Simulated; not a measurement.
# TiSi (Amm2): notebook, part 2 of 2

Earlier steps stand in the parts before.

### Step 7. Single point, r2SCAN0 form with a typed share of exact exchange

Input file input.yaml:

```yaml
crystal:
  lattice:
    - [3.798949, 0.0, 0.0]
    - [0.0, 1.806697, 2.139481]
    - [0.0, -1.806697, 2.139481]
  atoms:
    - { symbol: Ti, position: [0.0, 0.044836, 0.044836] }
    - { symbol: Si, position: [0.5, 0.556664, 0.556664] }
hamiltonian:
  xc: { exchange: r2scan, correlation: r2scan, exx: { coeff: 0.5 } }
  pseudopotentials: { kind: paw }
kpoints:
  mp_grid: { grid: [4, 6, 6] }
scf:
  occupations: { method: fermi_dirac, width: 0.05 }
output:
  forces: true
  stress: true
  eigenvalues: true
```

Potentials or basis: built-in PAW.

On the command line:

```bash
$ dft run input.yaml --threads 2 --pin off --max-ram 5632MiB --backend cpu --events-out ev --progress --plain --runs-dir out
```

The program printed:

```text
Warning: output.stress: scf.convergence.dr2_threshold = 1e-7 eV (the SCF's general default) is looser than the 2e-10 eV advised for a printed stress (1e-10 eV for each atom of the cell: 2). What an SCF threshold leaves in a stress goes as its square root, and in the free energy as the threshold itself, and one threshold admits the most on a small cell: of the crystals measured, under no hybrid functional and no lock of the moments, on runs that ended without the residual-converged pass, on stresses that held no estimate of that error, the worst erred by over 100 MPa in a component at 1e-7 eV an atom and by under 5 at 1e-10. Set scf.convergence.dr2_threshold to 2e-10 eV or tighter. The threshold is an SCF's pass mark: one that does not reach it within its budget of iterations ends unconverged, or closes short of it on a stop that the run arms, and scf.convergence.dr2_threshold's page says what that costs each kind of run
Warning: output.stress: scf.exx.energy_threshold = 1e-6 eV is looser than the 2e-8 eV advised for a stress under a hybrid functional (1e-8 eV for each atom of the cell: 2). Every SCF of the exchange loop can meet its threshold on dr2 while the loop round them stops early: no threshold on dr2 bounds what that leaves in the stress. Set scf.exx.energy_threshold to 2e-8 eV or tighter. The threshold is the loop's pass mark: a loop that does not reach it within its budget of cycles ends unconverged, and scf.exx.energy_threshold's page has the law
Warning: RAYON_NUM_THREADS=2 ignored (pool sized by the plan → 2); use --threads N
Engine: dft, x86_64-unknown-linux-gnu
Pseudopotentials: kind: paw
Pseudopotential: Ti, paw, valence charge 12, recommended cutoff 500 eV (meta_gga), Ti.paw
Pseudopotential: Si, paw, valence charge 4, recommended cutoff 500 eV (meta_gga), Si.paw
Functional definition: unnamed
  parameter a_1 = 0.5
  exchange = (1 - a_1)*r2scan_x + a_1*exact_x
  correlation = r2scan_c
Crystal: 2 atoms, lattice volume = 29.369 Å³
Basis set: ecut = 500 eV, 741 PW (Γ), exchange–correlation on 120×96×96 points (64 copies of the dense FFT grid, shifted against one another)
Bands: 12, of which v1, the nominal top of the filled ones, is band 8 counted from 1 (7 counted from 0)
Symmetry: 4 space group operations
Space group: Amm2 (ITA 38), of the structure as read, at distance tolerance 3.1e-5 Å
k-points: 39 of 144 (time reversal used)
Non-local potential: Ti, projectors of the file, l = 0: 3, l = 1: 2, l = 2: 3, l = 3: 1
Non-local potential: Si, projectors of the file, l = 0: 2, l = 1: 2, l = 2: 2
PAW form: soft (Blöchl's): semilocal exchange-correlation on the pseudo side does not see the compensation charge
PAW frozen core: Ti, regenerated for the run's functional, and the local potential with it (the file was generated under x = pbe(κ = 0.804, μ = 0.2195149727645171), c = pbe(β = 0.06672455060314922))
PAW frozen core: Si, regenerated for the run's functional, and the local potential with it (the file was generated under x = pbe(κ = 0.804, μ = 0.2195149727645171), c = pbe(β = 0.06672455060314922))
PAW one-centre angular grid: Ti, 590 points (default); XC on 160 Gauss nodes
PAW one-centre angular grid: Si, 302 points (default); XC on 160 Gauss nodes
Initial density: superposition of atomic densities (neutral atoms: chi_scale 0, normalization atom), corrected by the library's trained network
Initial wavefunctions: pseudopotential atomic-orbital guess
Functional: x = r2scan, c = r2scan; τ floored in thin density (d = 2e-4 eV/Å³), warm-up for x = 0.5 r2scan + 0.5 exact, c = r2scan; τ floored in thin density (d = 2e-4 eV/Å³)
SCF iter   1: F=—  HF=-3144.460956 eV  |F-HF|=—  |Δ(HF+E_count)|=         —  Δρ=1.28e-2  dr2=4.03e-2  dr2_τ=2.19e-2  ethr=1.77e-3  ⟨swp⟩=5.5  Hψ=2035  notcnv=0
preconditioner: auto → none  [metal: Δε(μ)=0.019 eV  Ē_g=6.728 eV  σ=0.050 eV  W_gap=0.10  n_scr=6 (ndim 8)  ℏωp=19.4 eV  f_vac=0.000  D(μ)=1.11/eV (n_scr^D=6)  sad-step TF]
SCF iter   2: F=—  HF=-3144.501863 eV  |F-HF|=—  |Δ(HF+E_count)|=   4.09e-2  Δρ=4.84e-3  dr2=4.40e-3  dr2_τ=6.07e-4  ethr=2.52e-4  ⟨swp⟩=4.6  Hψ=1474  notcnv=0  defer=3
SCF iter   3: F=—  HF=-3144.502461 eV  |F-HF|=—  |Δ(HF+E_count)|=   5.97e-4  Δρ=2.13e-3  dr2=9.15e-4  dr2_τ=4.29e-5  ethr=2.75e-5  ⟨swp⟩=3.0  Hψ=913  notcnv=0  defer=3
SCF iter   4: F=—  HF=-3144.502793 eV  |F-HF|=—  |Δ(HF+E_count)|=   3.33e-4  Δρ=7.66e-4  dr2=1.90e-4  dr2_τ=1.31e-5  ethr=5.72e-6  ⟨swp⟩=3.5  Hψ=1025  notcnv=0  defer=3
iter 5 solved again at ethr=2.51e-8 eV; its pass at ethr=1.19e-6 eV (dr2=4.01e-6 eV) is discarded
SCF iter   5: F=—  HF=-3144.502794 eV  |F-HF|=—  |Δ(HF+E_count)|=   9.05e-7  Δρ=1.56e-4  dr2=2.57e-6  dr2_τ=2.50e-7  ethr=2.51e-8  ⟨swp⟩=4.3  Hψ=1987  notcnv=0
eigensolver tolerance schedule: the retry pair's looser diagonalisation over-reported the residual by 0.56 of it (diagonalisation noise at 0.58 of the residual, at the tolerance the schedule requests for it); recorded, not acted on — ethr = c·dr2/N_el stays at c = 1.0e-1
SCF iter   6: F=—  HF=-3144.502797 eV  |F-HF|=—  |Δ(HF+E_count)|=   2.61e-6  Δρ=2.45e-5  dr2=1.26e-7  dr2_τ=6.04e-9  ethr=1.61e-8  ⟨swp⟩=3.7  Hψ=989  notcnv=0
SCF iter   7: F=—  HF=-3144.502797 eV  |F-HF|=—  |Δ(HF+E_count)|=   4.02e-9  Δρ=5.20e-6  dr2=4.30e-9  dr2_τ=1.84e-10  ethr=7.90e-10  ⟨swp⟩=3.7  Hψ=954  notcnv=0
[... 64 lines left out ...]
SCF iter  11: F=-3141.454728 eV  HF=-3141.454728 eV  |F-HF|=2.18e-11  |Δ(HF+E_count)|=   2.63e-9  Δρ=4.89e-7  dr2=1.29e-10  dr2_τ=3.42e-12  ethr=1.00e-12  ⟨swp⟩=4.6  Hψ=1324  notcnv=0
SCF 6 converged in 11 iterations: F = -3141.454728 eV  dr2 = 1.29e-10
  Residual-converged pass: ⟨swp⟩=2.5  Hψ=802  notcnv=0  max |occ|·‖R‖ = 2.7e-7 eV (tolerance 2.7e-7 eV)  dr2=1.29e-10  dr2_τ=3.41e-12  dr2_onsite=1.09e-11  max |Δocc| = 6.6e-14
hybrid outer 5: dexx = +5.237e-4 eV, tail = 1.82e-5 eV, Δε = 4.46e-2 eV (about 1.29e-2 eV left of the loop's levels), ΔF = 2.04e-3 eV/Å (tail 7.36e-4)
Frozen-core exchange: fock
SCF iter   1: F=—  HF=-3141.454733 eV  |F-HF|=—  |Δ(HF+E_count)|=         —  Δρ=9.71e-6  dr2=1.70e-8  dr2_τ=4.16e-9  ethr=3.10e-8  ⟨swp⟩=3.9  Hψ=1160  notcnv=0
preconditioner: auto → none  [insulator: Δε(μ)=1.227 eV  Ē_g=10.440 eV  σ=0.050 eV  W_gap=1.00  n_scr=6 (ndim 8)  ℏωp=19.4 eV  f_vac=0.000  D(μ)=0.00/eV (n_scr^D=0)]
SCF iter   2: F=—  HF=-3141.454733 eV  |F-HF|=—  |Δ(HF+E_count)|=   6.52e-8  Δρ=7.02e-6  dr2=7.87e-9  dr2_τ=7.41e-10  ethr=3.53e-11  ⟨swp⟩=4.4  Hψ=1418  notcnv=0  defer=1
SCF iter   3: F=—  HF=-3141.454733 eV  |F-HF|=—  |Δ(HF+E_count)|=   1.81e-8  Δρ=2.22e-6  dr2=1.36e-9  dr2_τ=5.34e-11  ethr=2.12e-11  ⟨swp⟩=4.7  Hψ=1198  notcnv=0  defer=1
SCF iter   4: F=—  HF=-3141.454733 eV  |F-HF|=—  |Δ(HF+E_count)|=  2.46e-10  Δρ=1.01e-6  dr2=4.10e-10  dr2_τ=1.55e-11  ethr=5.89e-12  ⟨swp⟩=3.8  Hψ=1135  notcnv=0  defer=5
SCF iter   5: F=-3141.454733 eV  HF=-3141.454733 eV  |F-HF|=1.73e-11  |Δ(HF+E_count)|=  2.23e-11  Δρ=3.51e-7  dr2=4.25e-11  dr2_τ=1.45e-12  ethr=1.94e-12  ⟨swp⟩=3.9  Hψ=986  notcnv=0  defer=2
SCF 7 converged in 5 iterations: F = -3141.454733 eV  dr2 = 4.25e-11
  Residual-converged pass: ⟨swp⟩=3.0  Hψ=956  notcnv=0  max |occ|·‖R‖ = 2.7e-7 eV (tolerance 2.7e-7 eV)  dr2=4.38e-11  dr2_τ=1.50e-12  dr2_onsite=3.75e-12  max |Δocc| = 8.0e-15
hybrid outer 6: dexx = +1.748e-7 eV, tail = 1.65e-9 eV, Δε = 6.64e-4 eV (about 4.96e-5 eV left of the loop's levels), ΔF = 1.02e-3 eV/Å (tail 2.00e-4)
hybrid SCF converged: 6 outer / 38 inner (+8 warm-up), last move |dexx| = 1.75e-7 eV, tail = 1.65e-9 eV
Stability not checked: this state was not tested for a lower state beside it, because the functional holds exact exchange (a hybrid, or Hartree-Fock), whose exchange loop this test does not read (fock_operator; see scf.lower_state_search)
Free energy (F): -3141.454733 eV
Frozen-core exchange: fock
Harris-Foulkes:  -3141.454733 eV  (|F-HF|=1.73e-11)
Internal energy: -3141.454733 eV  (E = F + TS)
E sigma→0 (E₀):  -3141.454733 eV
Entropy (-TS):   -0.000000 eV (-0.000 meV/atom)
Fermi energy:    13.562393 eV
--- Per-component energies (eV) ---
  E_band       = -213.520490
  E_kinetic    = 316.089184
  E_local      = -942.633620  (includes V_loc(G=0)·N_el)
  E_nonlocal   = 27.611331
  E_hartree    = 401.347643
  E_xc         = -82.301015
  E_vxc        = -98.689086  (∫ρ·V_xc dr)
  E_exx        = -103.529061  (= α·E_x^exact, valence–valence)
  E_paw        = -1533.126768  (= ΣΔE_a)
  E_vpaw       = -115.014414  (= ΣTr[D̂ρ^β])
  E_aug_tail   = 0.000095  (compensation charges beyond the density's cutoff)
  E_vtau       = 3.478953  (kinetic-family band-sum trace: ∫τ·v_τ [+ j·A + Jᵃ·Aᵃ] dr)
  E_ewald      = -1224.356707
  E_core_change = -0.555814  (= ΣΔE_core)
  E_smearing   = -0.000000  (= −TS)
  E_closure    = 0.000000  (closes the sum)
  Σ components = -3141.454733   (vs F -3141.454733, Δ=0.00e0)
--- Forces (eV/Å), atoms counted from 1 ---
  atom   1  Ti    -0.00000000     0.00000000     0.02840118
  atom   2  Si     0.00000000    -0.00000000    -0.02847539
  max |Σ_I F_I| component: 7.42e-5 eV/Å
--- Stress (GPa, compression-positive) ---
       -3.056332      -0.000000      -0.000000
       -0.000000      -5.431322       0.000000
       -0.000000       0.000000      -7.391582
  P = ⅓ Tr σ = -5.2931 GPa (-52.931 kbar)
--- Band table (eV; the first three rows and the last of 39) ---
  k-point 0: bands = ["-54.5181", "-27.3494", "-26.8132", "-26.6987", "-2.5658", "9.1188", "9.9028", "9.9980", "17.2132", "18.6938", "19.4553", "20.5775"]
  k-point 1: bands = ["-54.4971", "-27.3195", "-26.9492", "-26.7357", "-1.8787", "9.6151", "9.6283", "9.9105", "17.7073", "17.8403", "18.6794", "18.6855"]
  k-point 2: bands = ["-54.4562", "-27.2881", "-27.2624", "-26.7287", "0.1022", "7.3220", "9.0950", "10.5003", "17.5069", "18.1046", "18.4507", "19.3041"]
  k-point 38: bands = ["-54.3599", "-27.3945", "-27.2501", "-27.2132", "6.4120", "7.8415", "8.3303", "8.5320", "16.8497", "17.2495", "17.8439", "19.3816"]
```

It took 19 s on 2 threads of AMD EPYC 9R45 (Zen 5), shared host; peak memory 1.2 GiB.

What came out:

```
Free energy   : -3141.4547 eV
Pressure      : -5.3 GPa
Largest force : 0.028 eV/Å
```

Forces on the atoms (eV/Å):
```
Ti   0.000  0.000  0.028
Si   0.000  0.000 -0.028
```

Stress tensor (GPa, compression positive):
```
-3.06  0.00  0.00
 0.00 -5.43  0.00
 0.00  0.00 -7.39
```

Levels at points of the mesh, in eV from the Fermi level:
```csv
k point,band 6,band 7,band 8,band 9,band 10,band 11
"(0.00, 0.00, 0.00)",-4.44,-3.66,-3.56,3.65,5.13,5.89
"(0.00, 0.00, -0.50)",-9.49,-4.73,-2.76,4.38,5.00,6.16
"(0.00, -0.50, -0.50)",-6.12,-2.84,-2.01,-0.71,0.76,4.12
"(-0.50, 0.00, 0.00)",-9.94,-3.19,1.61,1.80,4.05,6.09
"(-0.50, 0.00, -0.50)",-7.48,-5.09,-4.07,3.18,4.21,4.67
"(-0.50, -0.50, -0.50)",-5.72,-5.23,-5.03,3.29,3.69,4.28
```

Caveat: the k mesh is coarse (spacing up to 0.41 Å⁻¹), so the values aren't converged, least of all with exact exchange; the PAW data sets come from PBE, with cores solved anew for the run's functional, which leaves a small shift of forces and pressure; the thresholds are loose for stress.

### Step 8. Summary

| level | share of exact exchange | gap on the mesh (eV) | pressure (GPa) | largest force (eV/Å) |
| --- | --- | --- | --- | --- |
| r2SCAN0 form with a typed share of exact exchange | 0 | none | -1.9 | 0.04 |
| r2SCAN0 form with a typed share of exact exchange | 0.1 | none | -2.6 | 0.04 |
| r2SCAN0 form with a typed share of exact exchange | 0.15 | none | -3.1 | 0.04 |
| r2SCAN0 | 0.25 | none | -3.7 | 0.04 |
| r2SCAN0 form with a typed share of exact exchange | 0.35 | - | -4.4 | 0.03 |
| r2SCAN0 form with a typed share of exact exchange | 0.5 | - | -5.3 | 0.03 |

Alike in all rows: task single point; potentials or basis built-in PAW; no spin polarisation; cell as given; k mesh 4 × 6 × 6; cutoff (eV) 500; smearing fermi-dirac 0.05 eV; the mesh is coarse, so values aren't converged.

Caveats: all runs use coarse meshes; the PAW data sets come from PBE, with cores solved anew for the run's functional, which leaves a small shift of forces and pressure; the thresholds are loose for stress (some runs).

Absolute energies hang on the potentials; compare differences alone.
